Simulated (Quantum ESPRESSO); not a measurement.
Crystal: TaC.

```
CELL_PARAMETERS angstrom
0.00000 2.22300 2.22300
2.22300 0.00000 2.22300
2.22300 2.22300 0.00000
ATOMIC_POSITIONS crystal
Ta 0.00000 0.00000 0.00000
C 0.50000 0.50000 0.50000
```

Base run:

* Program: Quantum ESPRESSO 7.5
* Functional: rSCAN
* Potentials or basis: SG15 PBE 1.2
* Cutoff: 1197 eV
* Density cutoff: 4789 eV
* k mesh: 8 × 8 × 8
* Occupations: fermi-dirac, width 0.05 eV
* Spin: no spin polarisation

Its results: band gap on the k mesh none (metal or under the smearing width); pressure -8.0 GPa.

Task: After a change of settings the same cell gave: band gap on the k mesh none (metal or under the smearing width); pressure -6.5 GPa. Which change was it?
A. functional from rSCAN to RPBE; k mesh from 8 × 8 × 8 to 10 × 10 × 10
B. functional from rSCAN to r2SCAN
C. functional from rSCAN to LDA; k mesh from 8 × 8 × 8 to 10 × 10 × 10
D. functional from rSCAN to HLE16; k mesh from 8 × 8 × 8 to 10 × 10 × 10

Result: B.

Caveats: the potentials were made for another functional, which shifts forces and pressure; spin-orbit coupling is left out, which moves the levels of the heavy elements.

Runs at the PBE level aren't shown here.

Cost: 9 timed runs behind this (inputs of 2 atoms) took 46 s to 8.3 min of wall time each (median 49 s), on one thread of AMD EPYC 7B13 (Zen 3). Of these: HLE16 band structure, 46 s; LDA band structure, 49 s; SCAN band structure, 7.7 min; rSCAN band structure, 8.3 min. Each time covers all that its run computed. The hosts were shared with other jobs.
